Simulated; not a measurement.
Equation of state of Ga2Pt from a dense series

```
CELL_PARAMETERS angstrom
0.00000 2.95550 2.95550
2.95550 0.00000 2.95550
2.95550 2.95550 0.00000
ATOMIC_POSITIONS crystal
Ga 0.25000 0.25000 0.25000
Ga 0.75000 0.75000 0.75000
Pt 0.00000 0.00000 0.00000
```

Atoms are numbered in the order listed.

The cell is COD entry 9009033, as deposited and not checked against the literature; nothing was relaxed.

Spin–orbit coupling is left out, though it moves levels of the heavy atoms by tenths of an eV or more.

Computed with an electronic-structure code, DFT, PBEsol, all-electron LAPW, scalar-relativistic.

Sampling and basis: a Γ-centred 12×12×12 k mesh, Fermi–Dirac smearing of 0.05 eV, basis error target 1 meV/atom, no spin polarisation.

The cell is scaled evenly. Fractional coordinates are held (clamped ions).

| V (Å³/atom) | P (GPa) |
| --- | --- |
| 16.178 | 10.47 |
| 16.867 | 3.51 |
| 17.039 | 2.02 |
| 17.211 | 0.63 |
| 17.383 | -0.69 |
| 17.555 | -1.92 |
| 17.899 | -4.13 |
| 18.243 | -6.04 |

Fit a third-order Birch–Murnaghan curve to the pressures.

P = (3B0/2)(y^(7/2) − y^(5/2))[1 + (3/4)(B0′ − 4)(y − 1)] with y = (V0/V)^(2/3) fits within 0.02 GPa for V0 = 17.292 Å³/atom, B0 = 131.0 GPa and B0′ = 5.51.

Predict the pressure at the withheld volume, 16.522 Å³/atom.

There y = 1.0308, so the fit gives 6.76 GPa; the run gave 6.78 GPa.

Time and hardware: 9 timed runs behind this (inputs of 3 atoms) needed 78 s to 2.4 min of wall time each (median 95 s), on one thread of Arm Neoverse V1 or Intel Xeon Platinum 8488C (Sapphire Rapids). Launch command: `dft run input.yaml --threads 1 --pin off --max-ram 4096MiB --backend cpu --events-out ev --progress --plain --runs-dir out`. The hosts were shared with other jobs. The program was a development build.
